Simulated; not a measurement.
Crystal: Bi2SO2.

```xyz
10
Lattice="3.8773 0.0000 0.0000 0.0000 11.9637 0.0000 0.0000 0.0000 3.8426" Properties=species:S:1:pos:R:3 pbc="T T T"
Bi    0.3128    4.2605    0.0000
Bi    3.5645    7.7032    0.0000
Bi    2.2514    1.7213    1.9213
Bi    1.6259   10.2424    1.9213
S     1.9386    5.9818    1.9213
S     0.0000    0.0000    0.0000
O     0.2288    2.9803    1.9213
O     3.6485    8.9834    1.9213
O     2.1674    3.0016    0.0000
O     1.7099    8.9621    0.0000
```

The cell comes from a database or a generator and needn't be the stable form of this composition.

Base run:

| Quantity | Value |
| --- | --- |
| Program | unnamed code |
| Functional | PBEsol |
| Potentials or basis | built-in PAW |
| Cutoff | 420 eV (not typed: the program's choice for these potentials) |
| k mesh | 7 × 3 × 7 |
| Occupations | fermi-dirac, width 0.05 eV |
| Spin | no spin polarisation |

Its results: band gap on the k mesh 0.79 eV, indirect (least direct gap 1.14 eV); pressure -1.1 GPa; largest force 0.145 eV/Å.

The run is repeated on the same cell with these changes: functional from PBEsol to r2SCAN; cutoff from 420 eV (not typed: the program's choice for these potentials) to 500 eV (not typed: the program's choice for these potentials). What comes out?

Band gap on the k mesh 1.21 eV, indirect (least direct gap 1.57 eV); pressure 0.2 GPa; largest force 0.078 eV/Å.

r2SCAN gives the wider gap, since meta-GGAs in the generalised Kohn-Sham scheme recover part of the derivative discontinuity.

Caveats: spin-orbit coupling is left out, which as a rule narrows the gap of such compounds by several tenths of an eV; the PAW data sets come from PBE, with cores solved anew for the run's functional, which leaves a small shift of forces and pressure.

Wall times with 10 atoms in the input: PBEsol band structure, 36 s; r2SCAN band structure, 40 s. They ran on 4 threads of Arm Neoverse V2. Launch command: `dft run input.yaml --threads 4 --pin off --max-ram 11264MiB --backend cpu --events-out ev --progress --plain --runs-dir out`. Each time covers all that its run computed. The hosts were shared with other jobs. The program was a development build.
